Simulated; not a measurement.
**TaRu: freezing in a mode**

This session takes TaRu and sets out to trace the energy along mode 10.

Computed with an electronic-structure code (DFT r2SCAN, scalar-relativistic, plane waves, PAW, unless a step's input says otherwise).

3 further runs of the same task are left out: 3 set aside as unsound or not needed. Runs told in other sessions of the task aren't counted.

### Step 1. Starting point

It takes space group Pm-3m (No. 221, cubic). Conventional cell: a = 3.155 Å, b = 3.155 Å, c = 3.155 Å, α = 90.00°, β = 90.00°, γ = 90.00°. Around Ta (site symmetry m-3m) lie 8 Ru at 2.73 Å. Ru (site symmetry m-3m) has 8 Ta at 2.73 Å in its first shell of neighbours.

Coordinates:

```
CELL_PARAMETERS angstrom
-3.15486 0.00000 -3.15486
0.00000 -3.15486 -3.15486
-3.15486 -3.15486 0.00000
ATOMIC_POSITIONS crystal
Ta 0.25000 0.25000 0.25000
Ta 0.75000 0.75000 0.75000
Ru 0.50000 0.50000 0.50000
Ru 0.00000 0.00000 0.00000
```

It is built from the cell relaxed beforehand with the same method (15.70 Å³/atom).

### Step 2. Zero of energy

The cell is repeated 2 times, 4 atoms in all. Reference values: F = -31671.3416 eV; pressure 0.00 GPa; largest force 0.000 eV/Å; gap on the mesh none (metal). It was computed beforehand with the settings of the runs below.

### Step 3. Next: freezing in a mode

Mode 10 of the phonon run on this cell, counted from the lowest, is frozen in: each atom moves by x times its row below, so x is the largest displacement.

```
atom     ux      uy     uz
 Ta1  0.000  -0.559  0.000
 Ta2  0.000  -0.559  0.000
 Ru3  0.000   1.000  0.000
 Ru4  0.000   1.000  0.000
```

### Step 4. x = -0.200 Å

input.yaml reads:

```yaml
crystal:
  lattice:
    - [-3.1548630368, 0.0, -3.1548630368]
    - [0.0, -3.1548630368, -3.1548630368]
    - [-3.1548630368, -3.1548630368, 0.0]
  atoms:
    - { symbol: Ta, position: [0.2677046871, 0.2322953129, 0.2322953129] }
    - { symbol: Ta, position: [0.7677046871, 0.7322953129, 0.7322953129] }
    - { symbol: Ru, position: [0.4683029029, 0.5316970971, 0.5316970971] }
    - { symbol: Ru, position: [0.9683029029, 1.0316970971, 0.0316970971] }
basis:
  ecutwfc: 500
kpoints:
  mp_grid: { grid: [16, 16, 16] }
hamiltonian:
  xc: r2scan
scf:
  occupations: { method: gaussian, width: 0.15 }
output:
  forces: true
  stress: true
  eigenvalues: true
```

Run with:

```sh
dft run input.yaml --threads 2 --pin off --max-ram 5120MiB --backend cpu --events-out ev --progress --plain --runs-dir out
```

The log of the run, shortened:

```text
Warning: RAYON_NUM_THREADS=2 ignored (pool sized by the plan → 2); use --threads N
[...]
Pseudopotentials: kind: paw
Pseudopotential: Ta, paw, valence charge 13, recommended cutoff 500 eV (meta_gga), Ta.paw
Pseudopotential: Ru, paw, valence charge 16, recommended cutoff 500 eV (meta_gga), Ru.paw
Functional definition: r2SCAN
[...]
Crystal: 4 atoms, lattice volume = 62.802 Å³
Basis set: ecut = 500 eV, 1639 PW (Γ), exchange–correlation on 144×144×144 points (64 copies of the dense FFT grid, shifted against one another)
Bands: 35, of which v1, the nominal top of the filled ones, is band 29 counted from 1 (28 counted from 0)
Symmetry: 16 space group operations
Space group: P4mm (ITA 99), of the structure as read, at distance tolerance 4.0e-5 Å
k-points: 349 of 4096 (time reversal used)
[...]
SCF iter   1: F=—  HF=-31670.774653 eV  |F-HF|=—  |Δ(HF+E_count)|=         —  Δρ=1.50e-2  dr2=1.34e-1  dr2_τ=8.73e-2  ethr=1.77e-3  ⟨swp⟩=5.0  Hψ=42721  notcnv=0
[...]
SCF iter   7: F=-31670.812269 eV  HF=-31670.812269 eV  |F-HF|=6.07e-8  |Δ(HF+E_count)|=   2.20e-7  Δρ=8.89e-6  dr2=8.12e-8  dr2_τ=6.79e-9  ethr=1.72e-10  ⟨swp⟩=6.7  Hψ=50931  notcnv=0
[...]
SCF converged after 7 iterations
Free energy (F): -31670.812269 eV
[...]
E sigma→0 (E₀):  -31670.784383 eV
Entropy (-TS):   -0.055771 eV (-13.943 meV/atom)
Fermi energy:    21.685419 eV
[...]
--- Forces (eV/Å), atoms counted from 1 ---
  atom   1  Ta     0.00000000    -1.79129427     0.00000000
  atom   2  Ta     0.00000000    -1.79129427    -0.00000000
  atom   3  Ru     0.00000000     1.79132929    -0.00000000
  atom   4  Ru     0.00000000     1.79132929    -0.00000000
[...]
--- Stress (GPa, compression-positive) ---
       10.832186       0.000000       0.000000
        0.000000       0.617015       0.000000
       -0.000000       0.000000      10.832186
  P = ⅓ Tr σ = 7.4271 GPa (74.271 kbar)
--- Band table (eV; the first three rows and the last of 349) ---
[...]
```

It took 64 s on 2 threads of Arm Neoverse V2, shared host; peak memory 1 GiB.

### Step 5. At x = 0.150 Å

input.yaml reads:

```yaml
crystal:
  lattice:
    - [-3.1548630368, 0.0, -3.1548630368]
    - [0.0, -3.1548630368, -3.1548630368]
    - [-3.1548630368, -3.1548630368, 0.0]
  atoms:
    - { symbol: Ta, position: [0.2367214846, 0.2632785154, 0.2632785154] }
    - { symbol: Ta, position: [0.7367214846, 0.7632785154, 0.7632785154] }
    - { symbol: Ru, position: [0.5237728228, 0.4762271772, 0.4762271772] }
    - { symbol: Ru, position: [1.0237728228, 0.9762271772, -0.0237728228] }
basis:
  ecutwfc: 500
kpoints:
  mp_grid: { grid: [16, 16, 16] }
hamiltonian:
  xc: r2scan
scf:
  occupations: { method: gaussian, width: 0.15 }
output:
  forces: true
  stress: true
  eigenvalues: true
```

Run with:

```sh
dft run input.yaml --threads 2 --pin off --max-ram 5120MiB --backend cpu --events-out ev --progress --plain --runs-dir out
```

The log of the run, shortened:

```text
Warning: RAYON_NUM_THREADS=2 ignored (pool sized by the plan → 2); use --threads N
[...]
Pseudopotentials: kind: paw
Pseudopotential: Ta, paw, valence charge 13, recommended cutoff 500 eV (meta_gga), Ta.paw
Pseudopotential: Ru, paw, valence charge 16, recommended cutoff 500 eV (meta_gga), Ru.paw
Functional definition: r2SCAN
[...]
Crystal: 4 atoms, lattice volume = 62.802 Å³
Basis set: ecut = 500 eV, 1639 PW (Γ), exchange–correlation on 144×144×144 points (64 copies of the dense FFT grid, shifted against one another)
Bands: 35, of which v1, the nominal top of the filled ones, is band 29 counted from 1 (28 counted from 0)
Symmetry: 16 space group operations
Space group: P4mm (ITA 99), of the structure as read, at distance tolerance 4.0e-5 Å
k-points: 349 of 4096 (time reversal used)
[...]
SCF iter   1: F=—  HF=-31671.016840 eV  |F-HF|=—  |Δ(HF+E_count)|=         —  Δρ=1.33e-2  dr2=8.80e-2  dr2_τ=7.92e-2  ethr=1.77e-3  ⟨swp⟩=5.0  Hψ=42073  notcnv=0
[...]
SCF iter   7: F=-31671.055293 eV  HF=-31671.055293 eV  |F-HF|=3.11e-8  |Δ(HF+E_count)|=   2.08e-7  Δρ=7.71e-6  dr2=4.83e-8  dr2_τ=4.44e-9  ethr=1.72e-10  ⟨swp⟩=6.3  Hψ=51118  notcnv=0
[...]
SCF converged after 7 iterations
Free energy (F): -31671.055293 eV
[...]
E sigma→0 (E₀):  -31671.025733 eV
Entropy (-TS):   -0.059121 eV (-14.780 meV/atom)
Fermi energy:    21.754302 eV
[...]
--- Forces (eV/Å), atoms counted from 1 ---
  atom   1  Ta    -0.00000000     1.31176780     0.00000000
  atom   2  Ta    -0.00000000     1.31176780     0.00000000
  atom   3  Ru    -0.00000000    -1.31178721     0.00000000
  atom   4  Ru    -0.00000000    -1.31178721     0.00000000
[...]
--- Stress (GPa, compression-positive) ---
        5.973831       0.000000       0.000000
        0.000000       0.516510       0.000000
        0.000000       0.000000       5.973831
  P = ⅓ Tr σ = 4.1547 GPa (41.547 kbar)
--- Band table (eV; the first three rows and the last of 349) ---
[...]
```

Wall time 64 s (2 threads of Arm Neoverse V2, shared host); peak memory 1 GiB.

### Step 6. x = -0.100 Å

input.yaml reads:

```yaml
crystal:
  lattice:
    - [-3.1548630368, 0.0, -3.1548630368]
    - [0.0, -3.1548630368, -3.1548630368]
    - [-3.1548630368, -3.1548630368, 0.0]
  atoms:
    - { symbol: Ta, position: [0.2588523436, 0.2411476564, 0.2411476564] }
    - { symbol: Ta, position: [0.7588523436, 0.7411476564, 0.7411476564] }
    - { symbol: Ru, position: [0.4841514515, 0.5158485485, 0.5158485485] }
    - { symbol: Ru, position: [0.9841514515, 1.0158485485, 0.0158485485] }
basis:
  ecutwfc: 500
kpoints:
  mp_grid: { grid: [16, 16, 16] }
hamiltonian:
  xc: r2scan
scf:
  occupations: { method: gaussian, width: 0.15 }
output:
  forces: true
  stress: true
  eigenvalues: true
```

Run with:

```sh
dft run input.yaml --threads 2 --pin off --max-ram 5120MiB --backend cpu --events-out ev --progress --plain --runs-dir out
```

The log of the run, shortened:

```text
Warning: RAYON_NUM_THREADS=2 ignored (pool sized by the plan → 2); use --threads N
[...]
Pseudopotentials: kind: paw
Pseudopotential: Ta, paw, valence charge 13, recommended cutoff 500 eV (meta_gga), Ta.paw
Pseudopotential: Ru, paw, valence charge 16, recommended cutoff 500 eV (meta_gga), Ru.paw
Functional definition: r2SCAN
[...]
Crystal: 4 atoms, lattice volume = 62.802 Å³
Basis set: ecut = 500 eV, 1639 PW (Γ), exchange–correlation on 144×144×144 points (64 copies of the dense FFT grid, shifted against one another)
Bands: 35, of which v1, the nominal top of the filled ones, is band 29 counted from 1 (28 counted from 0)
Symmetry: 16 space group operations
Space group: P4mm (ITA 99), of the structure as read, at distance tolerance 4.0e-5 Å
k-points: 349 of 4096 (time reversal used)
[...]
SCF iter   1: F=—  HF=-31671.179935 eV  |F-HF|=—  |Δ(HF+E_count)|=         —  Δρ=1.17e-2  dr2=5.09e-2  dr2_τ=7.21e-2  ethr=1.77e-3  ⟨swp⟩=5.0  Hψ=41586  notcnv=0
[...]
SCF iter   8: F=-31671.220029 eV  HF=-31671.220029 eV  |F-HF|=1.55e-8  |Δ(HF+E_count)|=   5.83e-9  Δρ=4.11e-6  dr2=1.98e-8  dr2_τ=2.77e-10  ethr=1.72e-10  ⟨swp⟩=3.8  Hψ=35290  notcnv=0
[...]
SCF converged after 8 iterations
Free energy (F): -31671.220029 eV
[...]
E sigma→0 (E₀):  -31671.187881 eV
Entropy (-TS):   -0.064296 eV (-16.074 meV/atom)
Fermi energy:    21.807446 eV
[...]
--- Forces (eV/Å), atoms counted from 1 ---
  atom   1  Ta     0.00000000    -0.81044946    -0.00000000
  atom   2  Ta     0.00000000    -0.81044946    -0.00000000
  atom   3  Ru     0.00000000     0.81042671    -0.00000000
  atom   4  Ru     0.00000000     0.81042671    -0.00000000
[...]
--- Stress (GPa, compression-positive) ---
        2.697312       0.000000       0.000000
        0.000000       0.102050       0.000000
        0.000000       0.000000       2.697312
  P = ⅓ Tr σ = 1.8322 GPa (18.322 kbar)
--- Band table (eV; the first three rows and the last of 349) ---
[...]
```

Wall time 74 s (2 threads of Arm Neoverse V2, shared host); peak memory 1 GiB.

### Step 7. At x = 0.050 Å

input.yaml reads:

```yaml
crystal:
  lattice:
    - [-3.1548630368, 0.0, -3.1548630368]
    - [0.0, -3.1548630368, -3.1548630368]
    - [-3.1548630368, -3.1548630368, 0.0]
  atoms:
    - { symbol: Ta, position: [0.2455738282, 0.2544261718, 0.2544261718] }
    - { symbol: Ta, position: [0.7455738282, 0.7544261718, 0.7544261718] }
    - { symbol: Ru, position: [0.5079242743, 0.4920757257, 0.4920757257] }
    - { symbol: Ru, position: [1.0079242743, 0.9920757257, -0.0079242743] }
basis:
  ecutwfc: 500
kpoints:
  mp_grid: { grid: [16, 16, 16] }
hamiltonian:
  xc: r2scan
scf:
  occupations: { method: gaussian, width: 0.15 }
output:
  forces: true
  stress: true
  eigenvalues: true
```

Run with:

```sh
dft run input.yaml --threads 2 --pin off --max-ram 5120MiB --backend cpu --events-out ev --progress --plain --runs-dir out
```

The log of the run, shortened:

```text
[...]
SCF converged after 7 iterations
Free energy (F): -31671.312069 eV
[...]
E sigma→0 (E₀):  -31671.278018 eV
Entropy (-TS):   -0.068103 eV (-17.026 meV/atom)
Fermi energy:    21.841454 eV
[...]
--- Forces (eV/Å), atoms counted from 1 ---
  atom   1  Ta    -0.00000000     0.38257112     0.00000000
  atom   2  Ta    -0.00000000     0.38257112     0.00000000
  atom   3  Ru     0.00000000    -0.38253659     0.00000000
  atom   4  Ru     0.00000000    -0.38253659     0.00000000
[...]
--- Stress (GPa, compression-positive) ---
        0.704440       0.000000      -0.000000
        0.000000      -0.029396       0.000000
       -0.000000       0.000000       0.704440
  P = ⅓ Tr σ = 0.4598 GPa (4.598 kbar)
--- Band table (eV; the first three rows and the last of 349) ---
[...]
```

Run time: 65 s. Hardware: 2 threads of Arm Neoverse V2, shared host; peak memory 1 GiB.

### Step 8. The scan collected

All points in order; energies are free energies above the reference cell:

```tsv
x (Å)	ΔE (meV/cell)	force along the mode (eV/Å)	pressure (GPa)
-0.200	529.3	5.584	7.4
-0.100	121.6	2.526	1.8
0.000	0.0	0.000	0.0
0.050	29.5	-1.192	0.5
0.150	286.3	-4.089	4.2
```

### Step 9. Results

| quantity | value |
| --- | --- |
| harmonic wavenumber of the mode | 142 cm⁻¹ |
| the same from the force at an amplitude of 0.050 Å | 143 cm⁻¹ |

The force at the smallest amplitude gives 143 cm⁻¹ against 142 cm⁻¹ from the phonon run, so the curve is close to a parabola there. No sampled point lies below the undisturbed cell. The runs treat Ta without spin-orbit coupling.
